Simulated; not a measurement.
## Several inputs for VBiO4

Cell: a COD entry whose atoms were relaxed with PBE, the cell held.

Space group I4_1/amd:1 (No. 141); a = 7.3030, c = 6.5840 Å.

```csv
site,Wyckoff,site symmetry,x,y,z
V,4b,-4m2,0.0000,0.0000,0.5000
Bi,4a,-4m2,0.0000,0.5000,0.2500
O,16h,.m.,0.5000,0.3183,0.8325
```

One atom of each set is listed; the run and its k-mesh use a cell of 12 atoms with edges of 6.12, 6.12, 6.12 Å.

Reference run. Method: Kohn–Sham DFT, PBE, plane waves and PAW, scalar-relativistic, 420 eV cutoff, Γ-centred 4×4×4 k-points, Fermi–Dirac smearing 0.02 eV.

It gives V_zz (10²¹ V/m²) Bi 13.85 (η 0.00), O -3.45 (η 0.59), V -3.16 (η 0.00). Each of these runs changes the input as listed (caps on SCF iterations aside):

A. scf.occupations.width: 0.02 → 0.15
B. scf.eigensolver.kind: not typed → davidson; basis.ecutwfc: not typed → 18.4 Ry

(1) Which of these changes matter for the gradients?

## Answers

(1) 

```json
{"run": "A", "Bi V_zz (η)": "13.85 (0.00)", "O V_zz (η)": "-3.45 (0.59)", "V V_zz (η)": "-3.16 (0.00)", "largest change of a gradient tensor, all atoms": "0.00", "note": "converged"}
{"run": "B", "Bi V_zz (η)": "13.53 (0.00)", "O V_zz (η)": "-3.14 (0.63)", "V V_zz (η)": "-2.68 (0.00)", "largest change of a gradient tensor, all atoms": "0.48", "note": "converged; cutoff below the recommended one"}
```

Run B moves them most, on V (V_zz from -3.16 to -2.68).

In run B the shift comes from basis.ecutwfc: the other keys steer the path to self-consistency or leave the density as it is.

On the reference run: Spin–orbit coupling is left out, which by the program's warning shifts gradients at and beside heavy atoms such as Bi by some per cent, and by up to a factor of two.

Time and hardware: 3 timed runs behind this (inputs of 12 atoms) needed 12 to 40 s of wall time each, on one thread of Intel Xeon at 2.7 GHz. Launch command: `dft run input.yaml --threads 1 --pin off --max-ram 3072MiB --backend cpu --events-out ev --progress --plain --runs-dir out`. The hosts were shared with other jobs. The program was a development build.
